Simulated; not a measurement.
# RbPbCl3 (Pm-3m): reference runs

Reference runs on RbPbCl3: the cell as given and a disturbed copy.

Everything below comes from runs of the program. Logs are shortened: lines on timing, memory, paths and dates and some standing lists are left out, and cuts for length are marked.

### 1 Starting point

The structure is cubic, space group Pm-3m (No. 221). The conventional cell has a = 5.723 Å, b = 5.723 Å, c = 5.723 Å, α = 90.00°, β = 90.00°, γ = 90.00°. Pb (site symmetry m-3m) has 6 Cl at 2.86 Å as nearest neighbours. Rb (site symmetry m-3m) has 12 Cl at 4.05 Å as nearest neighbours. Around Cl (site symmetry 4/mmm) lie 2 Pb at 2.86 Å.

The cell comes from a database or a generator and needn't be the stable form of this composition.

### 2 Single point, PBE

File input.yaml:

```yaml
crystal:
  lattice:
    - [5.723076, 0.0, 0.0]
    - [0.0, 5.723076, 0.0]
    - [0.0, 0.0, 5.723076]
  atoms:
    - { symbol: Pb, position: [0.0, 0.0, 0.0] }
    - { symbol: Rb, position: [0.5, 0.5, 0.5] }
    - { symbol: Cl, position: [0.0, 0.0, 0.5] }
    - { symbol: Cl, position: [0.0, 0.5, 0.0] }
    - { symbol: Cl, position: [0.5, 0.0, 0.0] }
hamiltonian:
  xc: pbe
  pseudopotentials: { kind: paw }
kpoints:
  mp_grid: { grid: [5, 5, 5] }
scf:
  occupations: { method: fermi_dirac, width: 0.05 }
output:
  forces: true
  stress: true
  eigenvalues: true
  write_density: true
  write_potential: true
  elf: true
  volumetric_format: npy
```

Potentials or basis: built-in PAW.

Launch:

```console
$ dft run input.yaml --threads 2 --pin off --max-ram 5120MiB --backend cpu --events-out ev --progress --plain --runs-dir out
```

What it wrote:

```text
Warning: RAYON_NUM_THREADS=2 ignored (pool sized by the plan → 2); use --threads N
Engine: dft, x86_64-unknown-linux-gnu
Pseudopotentials: kind: paw
Pseudopotential: Pb, paw, valence charge 14, recommended cutoff 420 eV (normal), Pb.paw
Pseudopotential: Rb, paw, valence charge 9, recommended cutoff 420 eV (normal), Rb.paw
Pseudopotential: Cl, paw, valence charge 7, recommended cutoff 420 eV (normal), Cl.paw
Functional definition: PBE
  parameter kappa = 0.804
  parameter beta = 0.06672455060314922
  exchange = pbe_x(kappa = kappa, mu = beta*pi^2/3)
  correlation = pbe_c(beta = beta)
Crystal: 5 atoms, lattice volume = 187.451 Å³
Basis set: ecut = 420 eV, 3743 PW (Γ), exchange–correlation on 80×80×80 points (8 copies of the dense FFT grid, shifted against one another)
Bands: 27, of which v1, the nominal top of the filled ones, is band 22 counted from 1 (21 counted from 0)
Symmetry: 48 space group operations
Space group: Pm-3m (ITA 221), of the structure as read, at distance tolerance 5.7e-5 Å
k-points: 10 of 125
Non-local potential: Pb, projectors of the file, l = 0: 2, l = 1: 2, l = 2: 2, l = 3: 2
Non-local potential: Rb, projectors of the file, l = 0: 3, l = 1: 2, l = 2: 2
Non-local potential: Cl, projectors of the file, l = 0: 2, l = 1: 2, l = 2: 2
PAW form: soft (Blöchl's): semilocal exchange-correlation on the pseudo side does not see the compensation charge
PAW one-centre angular grid: Pb, 590 points (default); XC on 64 Gauss nodes
PAW one-centre angular grid: Rb, 110 points (default); XC on 64 Gauss nodes
PAW one-centre angular grid: Cl, 110 points (default); XC on 64 Gauss nodes
Initial density: superposition of atomic densities (neutral atoms: chi_scale 0, normalization atom), corrected by the library's trained network
Initial wavefunctions: pseudopotential atomic-orbital guess
Functional: x = pbe(κ = 0.804, μ = 0.2195149727645171), c = pbe(β = 0.06672455060314922)
SCF iter   1: F=—  HF=-18419.640360 eV  |F-HF|=—  |Δ(HF+E_count)|=         —  Δρ=6.35e-4  dr2=4.94e-4  ethr=1.77e-3  ⟨swp⟩=6.9  Hψ=1348  notcnv=0
preconditioner: auto → Resta (q_TF=auto, 2.143 Å⁻¹)  ε∞=2.7  [insulator: Δε(μ)=3.112 eV  Ē_g=13.446 eV  σ=0.050 eV  W_gap=1.00  n_scr=26 (ndim 8)  ℏωp=17.6 eV  f_vac=0.144  D(μ)=0.00/eV (n_scr^D=0)  ε∞_Penn≈2.7]
SCF iter   2: F=—  HF=-18419.639546 eV  |F-HF|=—  |Δ(HF+E_count)|=   8.14e-4  Δρ=2.44e-4  dr2=1.12e-4  ethr=1.12e-6  ⟨swp⟩=2.5  Hψ=602  notcnv=0  defer=3
SCF iter   3: F=—  HF=-18419.639628 eV  |F-HF|=—  |Δ(HF+E_count)|=   8.25e-5  Δρ=1.08e-4  dr2=1.70e-5  ethr=2.54e-7  ⟨swp⟩=2.0  Hψ=466  notcnv=0  defer=3
SCF iter   4: F=—  HF=-18419.639665 eV  |F-HF|=—  |Δ(HF+E_count)|=   3.71e-5  Δρ=4.28e-5  dr2=2.92e-6  ethr=3.86e-8  ⟨swp⟩=2.0  Hψ=389  notcnv=0  defer=3
SCF iter   5: F=—  HF=-18419.639669 eV  |F-HF|=—  |Δ(HF+E_count)|=   4.01e-6  Δρ=6.57e-6  dr2=1.24e-7  ethr=6.64e-9  ⟨swp⟩=2.0  Hψ=469  notcnv=0  defer=3
SCF iter   6: F=-18419.639670 eV  HF=-18419.639670 eV  |F-HF|=6.08e-10  |Δ(HF+E_count)|=   1.54e-7  Δρ=3.28e-6  dr2=1.56e-8  ethr=2.27e-10  ⟨swp⟩=14.0  Hψ=2194  notcnv=0
SCF 1 converged in 6 iterations: F = -18419.639670 eV  dr2 = 1.56e-8
SCF converged after 6 iterations
Free energy (F): -18419.639670 eV
Harris-Foulkes:  -18419.639670 eV  (|F-HF|=6.08e-10)
Internal energy: -18419.639670 eV  (E = F + TS)
E sigma→0 (E₀):  -18419.639670 eV
Fermi energy:    3.715388 eV
--- Per-component energies (eV) ---
  E_band       = -308.754086
  E_kinetic    = 960.446323
  E_local      = -3086.458518  (includes V_loc(G=0)·N_el)
  E_nonlocal   = 608.257170
  E_hartree    = 1100.491706
  E_xc         = -673.356402
  E_vxc        = -635.695797  (∫ρ·V_xc dr)
  E_paw        = -14997.928198  (= ΣΔE_a)
  E_vpaw       = -356.291849  (= ΣTr[D̂ρ^β])
  E_aug_tail   = 0.000323  (compensation charges beyond the density's cutoff)
  E_ewald      = -2331.092073
  E_smearing   = -0.000000  (= −TS)
  E_closure    = 0.000000  (closes the sum)
  Σ components = -18419.639670   (vs F -18419.639670, Δ=0.00e0)
--- Forces (eV/Å), atoms counted from 1 ---
  atom   1  Pb    -0.00000000     0.00000000     0.00000000
  atom   2  Rb     0.00000000    -0.00000000    -0.00000000
  atom   3  Cl     0.00000000    -0.00000000    -0.00000000
  atom   4  Cl     0.00000000    -0.00000000    -0.00000000
  atom   5  Cl     0.00000000    -0.00000000     0.00000000
  max |Σ_I F_I| component: 1.44e-29 eV/Å
--- Stress (GPa, compression-positive) ---
       -0.164876      -0.000000       0.000000
        0.000000      -0.164876       0.000000
        0.000000       0.000000      -0.164876
  P = ⅓ Tr σ = -0.1649 GPa (-1.649 kbar)
--- Band table (eV; the first three rows and the last of 10) ---
  k-point 0: bands = ["-24.0245", "-13.8454", "-13.8454", "-13.6789", "-13.6789", "-13.6789", "-11.9112", "-11.2129", "-11.2129", "-8.0701", "-8.0701", "-8.0701", "-3.7648", "-1.4115", "-1.4115", "-1.4115", "0.5290", "0.5290", "0.5290", "0.5631", "0.5631", "0.5631", "5.8558", "7.8703", "7.8703", "8.7030", "8.7030"]
  k-point 1: bands = ["-24.0244", "-13.8453", "-13.8203", "-13.6793", "-13.6793", "-13.6789", "-11.8691", "-11.2973", "-11.2123", "-8.0692", "-8.0692", "-8.0686", "-4.1212", "-1.3788", "-1.3788", "-0.7463", "0.4913", "0.4913", "0.4983", "0.5455", "0.5455", "0.5879", "6.1678", "7.7107", "8.1232", "8.1253", "8.3701"]
  k-point 2: bands = ["-24.0243", "-13.8452", "-13.7787", "-13.6798", "-13.6798", "-13.6789", "-11.7466", "-11.4897", "-11.2115", "-8.0679", "-8.0679", "-8.0665", "-4.5077", "-1.3225", "-1.3225", "-0.0626", "0.4139", "0.4139", "0.4500", "0.5303", "0.5303", "1.0436", "6.0906", "7.0817", "8.1182", "8.1632", "8.1632"]
  k-point 9: bands = ["-24.0240", "-13.7385", "-13.7385", "-13.6808", "-13.6808", "-13.6808", "-11.5869", "-11.5154", "-11.5154", "-8.0784", "-8.0784", "-8.0760", "-5.6638", "-0.1175", "-0.0776", "-0.0776", "0.1418", "0.1418", "0.8363", "0.8363", "0.8658", "2.1804", "5.2874", "5.2874", "5.4177", "7.4881", "8.9944"]
```

Wall time 1.8 s (2 threads of AMD EPYC 7B13 (Zen 3), shared host); peak memory 0.5 GiB.

What came out:

```
Free energy            : -18419.6397 eV
Pressure               : -0.2 GPa
Band gap on the k mesh : 3.11 eV, direct
```

Caveat: odd divisions of the mesh miss points on the zone boundary, where band edges often lie, so the gap on the mesh can be too wide; spin-orbit coupling is left out, which as a rule narrows the gap of such compounds by several tenths of an eV.

### 3 Single point, PBE (atoms moved at random, drawn with an rms of 0.05 Å)

File input.yaml:

```yaml
crystal:
  lattice:
    - [5.723076, 0.0, 0.0]
    - [0.0, 5.723076, 0.0]
    - [0.0, 0.0, 5.723076]
  atoms:
    - { symbol: Pb, position: [-0.007434, 0.00762, -0.005753] }
    - { symbol: Rb, position: [0.503579, 0.499867, 0.498277] }
    - { symbol: Cl, position: [0.00523, 0.002419, 0.503496] }
    - { symbol: Cl, position: [-0.01026, 0.506275, 0.002138] }
    - { symbol: Cl, position: [0.504315, 0.002189, 0.005223] }
hamiltonian:
  xc: pbe
  pseudopotentials: { kind: paw }
kpoints:
  mp_grid: { grid: [5, 5, 5] }
scf:
  occupations: { method: fermi_dirac, width: 0.05 }
output:
  forces: true
  stress: true
  eigenvalues: true
```

Potentials or basis: built-in PAW.

Launch:

```console
$ dft run input.yaml --threads 2 --pin off --max-ram 5120MiB --backend cpu --events-out ev --progress --plain --runs-dir out
```

What it wrote:

```text
Warning: RAYON_NUM_THREADS=2 ignored (pool sized by the plan → 2); use --threads N
[... 10 set-up lines as earlier in the session ...]
Crystal: 5 atoms, lattice volume = 187.451 Å³
Basis set: ecut = 420 eV, 3743 PW (Γ), exchange–correlation on 80×80×80 points (8 copies of the dense FFT grid, shifted against one another)
Bands: 27, of which v1, the nominal top of the filled ones, is band 22 counted from 1 (21 counted from 0)
Symmetry: 1 space group operations
Space group: P1 (ITA 1), of the structure as read, at distance tolerance 5.7e-5 Å
k-points: 63 of 125 (time reversal used)
[... 3 set-up lines as earlier in the session ...]
[... 23 lines left out ...]
  E_band       = -308.703719
  E_kinetic    = 960.543444
  E_local      = -3088.093530  (includes V_loc(G=0)·N_el)
  E_nonlocal   = 608.266060
  E_hartree    = 1101.319132
  E_xc         = -673.379382
  E_vxc        = -635.728008  (∫ρ·V_xc dr)
  E_paw        = -14997.954417  (= ΣΔE_a)
  E_vpaw       = -356.334714  (= ΣTr[D̂ρ^β])
  E_aug_tail   = 0.000321  (compensation charges beyond the density's cutoff)
  E_ewald      = -2330.335153
  E_smearing   = -0.000000  (= −TS)
  E_closure    = 0.000000  (closes the sum)
  Σ components = -18419.633525   (vs F -18419.633525, Δ=0.00e0)
--- Forces (eV/Å), atoms counted from 1 ---
  atom   1  Pb     0.11046186    -0.03218531     0.09482492
  atom   2  Rb     0.00293897     0.00655249    -0.01585096
  atom   3  Cl    -0.00769093     0.01395500    -0.06762528
  atom   4  Cl    -0.00747718    -0.00230707    -0.00581440
  atom   5  Cl    -0.09823008     0.01398275    -0.00552901
  max |Σ_I F_I| component: 5.28e-6 eV/Å
--- Stress (GPa, compression-positive) ---
       -0.083490      -0.005026       0.004197
       -0.005026      -0.147246      -0.000957
        0.004197      -0.000957      -0.113623
  P = ⅓ Tr σ = -0.1148 GPa (-1.148 kbar)
--- Band table (eV; the first three rows and the last of 63) ---
  k-point 0: bands = ["-24.0253", "-13.8404", "-13.8375", "-13.6700", "-13.6691", "-13.6689", "-11.9163", "-11.2163", "-11.2111", "-8.0713", "-8.0709", "-8.0706", "-3.7741", "-1.4111", "-1.4086", "-1.3892", "0.5238", "0.5260", "0.5286", "0.5599", "0.5614", "0.5648", "5.8546", "7.8633", "7.8711", "8.5447", "8.6175"]
  k-point 1: bands = ["-24.0252", "-13.8389", "-13.8141", "-13.6703", "-13.6694", "-13.6690", "-11.8743", "-11.2990", "-11.2119", "-8.0705", "-8.0701", "-8.0692", "-4.1239", "-1.3793", "-1.3760", "-0.7335", "0.4837", "0.4869", "0.5002", "0.5410", "0.5458", "0.5922", "6.1664", "7.7063", "8.0956", "8.1203", "8.3646"]
  k-point 2: bands = ["-24.0251", "-13.8388", "-13.7727", "-13.6708", "-13.6700", "-13.6690", "-11.7533", "-11.4894", "-11.2110", "-8.0691", "-8.0687", "-8.0671", "-4.5060", "-1.3226", "-1.3196", "-0.0649", "0.4073", "0.4095", "0.4512", "0.5264", "0.5325", "1.0491", "6.1033", "7.0827", "8.0840", "8.1631", "8.2003"]
  k-point 62: bands = ["-24.0250", "-13.7993", "-13.7581", "-13.6711", "-13.6703", "-13.6699", "-11.7024", "-11.4935", "-11.3263", "-8.0731", "-8.0721", "-8.0677", "-5.0291", "-0.8541", "-0.6285", "-0.1068", "0.1233", "0.2880", "0.5831", "0.6361", "0.7080", "1.2584", "5.8160", "7.0068", "7.0725", "7.5410", "8.6362"]
```

It took 10 s on 2 threads of AMD EPYC 7B13 (Zen 3), shared host; peak memory 0.61 GiB.

What came out:

* Free energy: -18419.6335 eV
* Pressure: -0.1 GPa
* Largest force: 0.149 eV/Å
* Band gap on the k mesh: 3.06 eV, direct

Forces on the atoms (eV/Å):
```
Pb   0.110 -0.032  0.095
Rb   0.003  0.007 -0.016
Cl  -0.008  0.014 -0.068
Cl  -0.007 -0.002 -0.006
Cl  -0.098  0.014 -0.006
```

Levels at points of the mesh, in eV from the valence-band top:
```
           k point  band 18  band 19  band 20  band 21  band 22  band 23  band 24  band 25  band 26  band 27
(0.00, 0.00, 0.00)    -1.66    -1.66    -1.63    -1.63    -1.62     3.67     5.67     5.68     6.36     6.43
```

Caveat: odd divisions of the mesh miss points on the zone boundary, where band edges often lie, so the gap on the mesh can be too wide; spin-orbit coupling is left out, which as a rule narrows the gap of such compounds by several tenths of an eV. A k mesh can miss the band edges.
